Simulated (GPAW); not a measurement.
# MoSe2 (P6_3/mmc) in GPAW: notebook

Aim: see how the results for MoSe2 move with the level of theory and the settings. Levels: r2SCAN, optPBE-vdW, PBE. Tasks: band structure, equation of state.

All numbers are computed with GPAW 26.7.0; they aren't measurements. Logs are shortened: lines on timing, memory, paths and dates and some standing lists are left out, and cuts for length are marked. The log counts tension as positive stress, the text compression.

## 1. The structure

The structure is hexagonal, space group P6_3/mmc (No. 194). The conventional cell has a = 3.288 Å, b = 3.288 Å, c = 12.900 Å, α = 90.00°, β = 90.00°, γ = 120.00°. Around Mo (site symmetry -6m2) lie 6 Se at 2.49 Å. Around Se (site symmetry 3m) lie 3 Mo at 2.49 Å.

## 2. Band structure, r2SCAN, spin-orbit coupling, no magnetisation

The input, run.py:

```python
import numpy as np
from ase.dft.bandgap import bandgap
from ase.io import read, write
from ase.units import GPa
from gpaw import GPAW, PW
from gpaw.spinorbit import soc_eigenstates

atoms = read('POSCAR')

calc = GPAW(mode=PW(600),
            xc='MGGA_X_R2SCAN+MGGA_C_R2SCAN',
            kpts={'size': (6, 6, 2), 'gamma': True},
            occupations={'name': 'fermi-dirac', 'width': 0.05},
            nbands=46,
            convergence={'density': 1e-05, 'energy': 1e-05},
            maxiter=150,
            txt='gpaw.txt')
atoms.calc = calc
energy = atoms.get_potential_energy()
forces = atoms.get_forces()
stress = atoms.get_stress()
calc.write('gs.gpw')
write('result.traj', atoms)
print(f'Energy: {energy:.6f} eV')
print('Forces (eV/A):')
print(forces.round(4))
print('Stress (GPa):', (stress / GPa).round(3))
print('Fermi level:', round(calc.get_fermi_level(), 4), 'eV')
print(f'Gap: {bandgap(calc)[0]:.4f} eV, direct: {bandgap(calc, direct=True)[0]:.4f} eV')

path = atoms.cell.bandpath('GMKGALHA,LM,KH', npoints=100, eps=1e-4)
bs_calc = calc.fixed_density(kpts=path, symmetry='off', nbands=71,
                             convergence={'bands': 'CBM+6.0', 'eigenstates': 1e-6}, txt='bands.txt')
bs = bs_calc.band_structure()
bs.write('bs.json')
print(f'Gap on the path: {bandgap(bs_calc)[0]:.4f} eV')

soc = soc_eigenstates(bs_calc, theta=0, phi=0, ignore_xc_potential=True)
np.savetxt('soc_bands.dat', soc.eigenvalues(), fmt='%.4f')
mesh = soc_eigenstates('gs.gpw', theta=0, phi=0, ignore_xc_potential=True)
np.savetxt('soc_mesh.dat', mesh.eigenvalues(), fmt='%.4f')
print('Fermi level with spin-orbit coupling:', round(mesh.fermi_level, 4), 'eV')
```

The input, POSCAR:

```
MoSe2
1.0
    3.2880000000      0.0000000000      0.0000000000
   -1.6440000000      2.8474915276      0.0000000000
    0.0000000000      0.0000000000     12.9000000000
Mo Se
2 4
Direct
    0.6666666667      0.3333333333      0.7500000000
    0.3333333333      0.6666666667      0.2500000000
    0.6666666667      0.3333333333      0.3750000000
    0.3333333333      0.6666666667      0.8750000000
    0.6666666667      0.3333333333      0.1250000000
    0.3333333333      0.6666666667      0.6250000000
```

Potentials or basis: GPAW PAW data sets (gpaw-data 1.2.1), pw.

The run is started by

```console
> OMP_NUM_THREADS=1 python run.py
```

gpaw.txt:

```text
__  _  _
 | _ |_)|_||  |
 |__||  | ||/\| - 26.7.0

Input parameters:
  mode=PW(ecut=600.0),
  convergence={'density': 1e-05, 'energy': 1e-05},
  kpts=MonkhorstPack(size=(6, 6, 2), gamma=True),
  maxiter=150,
  nbands=46,
  occupations=Occupations(name='fermi-dirac', width=0.05),
  xc=XC(name='MGGA_X_R2SCAN+MGGA_C_R2SCAN')

Diagonalizing LCAO Hamiltonian
Converting LCAO to pw mode

        Se

           Mo

        Se

           Se

        Mo

           Se

Atoms  # Å, Bohr magnetons
|   | symbol |         x |        y |         z |    initial magnetic moments |
|---|--------|-----------|----------|-----------|-----------------------------|
| 0 |     Mo |  1.644000 | 0.949164 |  9.675000 | ( 0.0000,  0.0000,  0.0000) |
| 1 |     Mo | -0.000000 | 1.898328 |  3.225000 | ( 0.0000,  0.0000,  0.0000) |
| 2 |     Se |  1.644000 | 0.949164 |  4.837500 | ( 0.0000,  0.0000,  0.0000) |
| 3 |     Se | -0.000000 | 1.898328 | 11.287500 | ( 0.0000,  0.0000,  0.0000) |
| 4 |     Se |  1.644000 | 0.949164 |  1.612500 | ( 0.0000,  0.0000,  0.0000) |
| 5 |     Se | -0.000000 | 1.898328 |  8.062500 | ( 0.0000,  0.0000,  0.0000) |

Unit cell  # Å
| periodic |         x |        y |         z |   lengths |     angles |
|----------|-----------|----------|-----------|-----------|------------|
|      yes |  3.288000 | 0.000000 |  0.000000 |  3.288000 |  90.000000 |
|      yes | -1.644000 | 2.847492 |  0.000000 |  3.288000 |  90.000000 |
|      yes |  0.000000 | 0.000000 | 12.900000 | 12.900000 | 120.000000 |

Number of symmetries: 12
Symmetry operations  # r_c * U_cc + t_c -> r_c
|    | kind |            matrix            |
|----|------|------------------------------|
|  0 |  σ   |  1, 1, 0,  0,-1, 0,  0, 0, 1 |
|  1 |  S6  |  1, 1, 0, -1, 0, 0,  0, 0,-1 |
|  2 |  E   |  1, 0, 0,  0, 1, 0,  0, 0, 1 |
|  3 |  C2  |  1, 0, 0, -1,-1, 0,  0, 0,-1 |
|  4 |  C2  |  0, 1, 0,  1, 0, 0,  0, 0,-1 |
|  5 |  C3  |  0, 1, 0, -1,-1, 0,  0, 0, 1 |
|  6 |  S6  |  0,-1, 0,  1, 1, 0,  0, 0,-1 |
|  7 |  σ   |  0,-1, 0, -1, 0, 0,  0, 0, 1 |
|  8 |  σ   | -1, 0, 0,  1, 1, 0,  0, 0, 1 |
|  9 |  i   | -1, 0, 0,  0,-1, 0,  0, 0,-1 |
| 10 |  C3  | -1,-1, 0,  1, 0, 0,  0, 0, 1 |
| 11 |  C2  | -1,-1, 0,  0, 1, 0,  0, 0,-1 |

BZ-sampling:
  Number of BZ points: 72
  Number of IBZ points: 14

  Monkhorst-Pack size: [6, 6, 2]
  Monkhorst-Pack shift: [0.08333333333333333, 0.08333333333333333, 0.25]

K-points  # in reciprocal-cell coordinates
|     |                                coordinates |     weight |
|-----|--------------------------------------------|------------|
|   0 | (  0.00000000,   0.00000000,   0.00000000) | 0.01388889 |
|   1 | (  0.00000000,   0.00000000,   0.50000000) | 0.01388889 |
|   2 | (  0.16666667,   0.00000000,   0.00000000) | 0.08333333 |
|   3 | (  0.16666667,   0.00000000,   0.50000000) | 0.08333333 |
|   4 | (  0.33333333,  -0.16666667,   0.00000000) | 0.08333333 |
|   5 | (  0.33333333,  -0.16666667,   0.50000000) | 0.08333333 |
|   6 | (  0.33333333,   0.00000000,   0.00000000) | 0.08333333 |
|   7 | (  0.33333333,   0.00000000,   0.50000000) | 0.08333333 |
|   8 | (  0.33333333,   0.33333333,   0.00000000) | 0.02777778 |
|   9 | (  0.33333333,   0.33333333,   0.50000000) | 0.02777778 |
| ... |                                            |            |
|  13 | (  0.50000000,   0.50000000,   0.50000000) | 0.04166667 |

Plane wave coefficients: 4083
Cutoff: 600.0 eV

Spin-components: 1 (collinear spins)
Bands:           46
Projectors:      32
Spin-degeneracy: 2
Datatype:        complex128

Parallelization:
  kpt:    1
  domain: 1
  band:   1

Density:
  Valence electrons: 52.0
  Components: 1
  Grid points: [20 20 75]
  Charge: 0.0  # |e|

Potential:
  Grid points: [20 20 75]

species:
  Mo:
    name:    Molybdenum
    Z:       42.0
    valence: 14
    core:    28
    charge:  0.0  # [|e|]
    compensation charges:
      type: gauss
      rc: 0.38  # [Å]
      lmax: 2
    cutoffs:
      filter: 2.16  # [Å]
      core: 1.42  # [Å]
    projectors
    | kind |    occ | energy [eV] | rcut [Å] |
    |------|--------|-------------|----------|
    |   4s |  2.000 |     -64.307 |    1.238 |
    |   5s |  1.000 |      -4.084 |    1.238 |
    |   4p |  6.000 |     -38.491 |    1.296 |
    |   5p |  0.000 |      -1.044 |    1.296 |
    |   4d |  5.000 |      -3.754 |    1.296 |
    |    d |        |      23.458 |    1.296 |

    Using partial waves for Mo as LCAO basis

  Se:
    name:    Selenium
    Z:       34.0
    valence: 6
    core:    28
    charge:  0.0  # [|e|]
    compensation charges:
      type: gauss
      rc: 0.27  # [Å]
      lmax: 2
    cutoffs:
      filter: 1.77  # [Å]
      core: 2.67  # [Å]
    projectors
    | kind |    occ | energy [eV] | rcut [Å] |
    |------|--------|-------------|----------|
    |   4s |  2.000 |     -17.277 |    0.847 |
    |   4p |  4.000 |      -6.512 |    1.005 |
    |    s |        |       9.935 |    0.847 |
    |    p |        |      20.699 |    1.005 |
    |    d |        |       0.000 |    0.847 |

    Using partial waves for Se as LCAO basis

Reference energy: -484682.273785  # eV

eigensolver:
  PPCG
  Converge bands: occupied
  niter=2

density mixing:
  MSR1-Mixer
  Pratt-step length: 0.05
  Maximum mixing coefficient: 0.75
  Old densities: 10
  SVD Regularization: 0.005
  Good broyden scale: 1.0
  Trust region scale: 1.0
  Backstep threshold: 4.0
  History deletion threshold: 6.0
  Fourier metric: weight=20.0, sigma=0.015

occupation numbers:
  Fermi-Dirac:
    width: 0.0500  # eV

poisson solver:
  ecut: 4800.0  # eV

xc functional:
  name: MGGA_X_R2SCAN+MGGA_C_R2SCAN with 2 nearest neighbor stencil

convergence criteria:
- Maximum integral of absolute [dens]ity change: 1e-05 electrons / valence electron
- Maximum [total energy] change in last 3 cyles: 1e-05 eV / valence electron
- Maximum integral of absolute [eigenst]ate change: 4e-08 eV^2 / valence electron
maximum number of iterations: 150

SCF iterations
|iter     | |      energy | eigst |  dens |
|---------|-|-------------|-------|-------|
|iter:   1| | -115.626589 | +0.52 |       |
|iter:   2| | -102.016551 | -1.10 | -1.03 |
|iter:   3| | -100.630528 | -1.18 | -1.08 |
|iter:   4| | -100.683886 | -2.06 | -1.53 |
|iter:   5| | -100.712088 | -2.69 | -1.85 |
|iter:   6| | -100.722147 | -3.46 | -2.46 |
|iter:   7| | -100.710886 | -3.90 | -2.37 |
|iter:   8| | -100.711343 | -4.94 | -3.11 |
|iter:   9| | -100.711346c| -6.29 | -3.79 |
|iter:  10| | -100.711347c| -7.24 | -4.28 |
|iter:  11| | -100.711347c| -7.65c| -4.83 |
|iter:  12| | -100.711347c| -8.00c| -5.20c|

Converged in 12 steps
Energy contributions relative to reference atoms: (reference = -484682.273785)

Energy contributions:
  Kinetic:          14.110620
  Coulomb:         -20.203869
  Zero:             -0.994160
  External:          0.000000
  Xc:              -93.623934
  Entropy:          -0.000007
  Spinorbit:         0.000000
  ----------------------------
  Free energy:    -100.711350
  Extrapolated:   -100.711347

dipole moment: (0.000025, 0.000043, 0.000193)  # |e|*Ang

Fermi level: 8.710
Eigenvalues  # (at kpt = [0.000, 0.000, 0.000])
| band index |      eig [eV] | occ [0-2] |
|------------|---------------|-----------|
|          0 |       -55.056 |     2.000 |
|        ... |               |           |
|         18 |         5.217 |     2.000 |
|         19 |         6.298 |     2.000 |
|         20 |         6.298 |     2.000 |
|         21 |         6.339 |     2.000 |
|         22 |         6.339 |     2.000 |
|         23 |         7.202 |     2.000 |
[... 8 lines left out ...]
|         32 |        11.265 |     0.000 |
|         33 |        11.265 |     0.000 |
|        ... |               |           |
|         45 |        21.555 |     0.000 |

Gap: 0.943 eV
Transition (v -> c):
  (s=0, k=0, n=25, [0.00, 0.00, 0.00]) -> (s=0, k=8, n=26, [0.33, 0.33, 0.00])
Direct/indirect transitions are different
Direct gap: 1.465 eV
Transition at: (s=0, k=8, n=25, [0.33, 0.33, 0.00])

Forces  # eV/Ang
|        x |        y |        z |
|----------|----------|----------|
|  0.00000 |  0.00000 | -0.00000 |  # Mo   0
| -0.00000 |  0.00000 |  0.00000 |  # Mo   1
|  0.00000 | -0.00000 |  0.88761 |  # Se   2
| -0.00000 |  0.00000 |  0.88747 |  # Se   3
|  0.00000 | -0.00000 | -0.88747 |  # Se   4
|  0.00000 |  0.00000 | -0.88761 |  # Se   5

Stress tensor  # eV/Ang^3
|         x |         y |         z |
|-----------|-----------|-----------|
| -0.033932 |  0.000000 |  0.000000 |
|  0.000000 | -0.033932 | -0.000000 |
|  0.000000 | -0.000000 | -0.057833 |

# Writing to gs.gpw (mode='')
```

Wall time 12 min (1 thread of Arm Neoverse V2, shared host); peak memory 1.1 GiB.

Results:

* Free energy: -100.7114 eV
* Pressure: 6.7 GPa
* Largest force: 0.888 eV/Å
* Band gap on the k mesh: 0.92 eV, indirect (least direct gap 1.41 eV)
* Band gap along the path: 0.92 eV, indirect (least direct gap 1.41 eV)

Forces in eV/Å, atoms in the order of the input:
```
Mo   0.000  0.000  0.000
Mo   0.000  0.000  0.000
Se   0.000  0.000  0.888
Se   0.000  0.000  0.887
Se   0.000  0.000 -0.887
Se   0.000  0.000 -0.888
```

Stress tensor (GPa, compression positive):
```
5.44 0.00 0.00
0.00 5.44 0.00
0.00 0.00 9.27
```

Levels at the corners of the path, in eV from the valence-band top:
| point | band 48 | band 49 | band 50 | band 51 | band 52 | band 53 | band 54 | band 55 | band 56 | band 57 |
| --- | --- | --- | --- | --- | --- | --- | --- | --- | --- | --- |
| Γ | -1.09 | -1.01 | -1.01 | 0.00 | 0.00 | 2.37 | 2.37 | 2.43 | 2.43 | 2.64 |
| M | -1.41 | -1.31 | -1.30 | -1.25 | -1.25 | 1.42 | 1.42 | 1.47 | 1.47 | 1.82 |
| K | -2.60 | -0.73 | -0.73 | -0.49 | -0.49 | 0.92 | 0.92 | 0.94 | 0.94 | 1.90 |
| Γ | -1.09 | -1.01 | -1.01 | 0.00 | 0.00 | 2.37 | 2.37 | 2.43 | 2.43 | 2.64 |
| A | -1.89 | -0.22 | -0.22 | -0.22 | -0.22 | 2.39 | 2.39 | 2.39 | 2.39 | 2.66 |
| L | -1.47 | -1.28 | -1.28 | -1.28 | -1.28 | 1.45 | 1.45 | 1.45 | 1.45 | 1.95 |
| H | -2.76 | -0.71 | -0.71 | -0.53 | -0.53 | 0.92 | 0.92 | 0.94 | 0.94 | 2.34 |
| A | -1.89 | -0.22 | -0.22 | -0.22 | -0.22 | 2.39 | 2.39 | 2.39 | 2.39 | 2.66 |
| L | -1.47 | -1.28 | -1.28 | -1.28 | -1.28 | 1.45 | 1.45 | 1.45 | 1.45 | 1.95 |
| M | -1.41 | -1.31 | -1.30 | -1.25 | -1.25 | 1.42 | 1.42 | 1.47 | 1.47 | 1.82 |
| K | -2.60 | -0.73 | -0.73 | -0.49 | -0.49 | 0.92 | 0.92 | 0.94 | 0.94 | 1.90 |
| H | -2.76 | -0.71 | -0.71 | -0.53 | -0.53 | 0.92 | 0.92 | 0.94 | 0.94 | 2.34 |

Caveat: the k mesh is coarse; spin-orbit coupling was added after a scalar SCF, so levels and gaps hold it while energy, forces, pressure and moments don't; this program's spin-orbit splittings come out too wide for heavy elements; the PAW data sets were made with another functional, which shifts forces and pressure a little; the cell's inner coordinates are idealised or old, which leaves forces on the atoms.

(Part 1 of 2 ends here.)
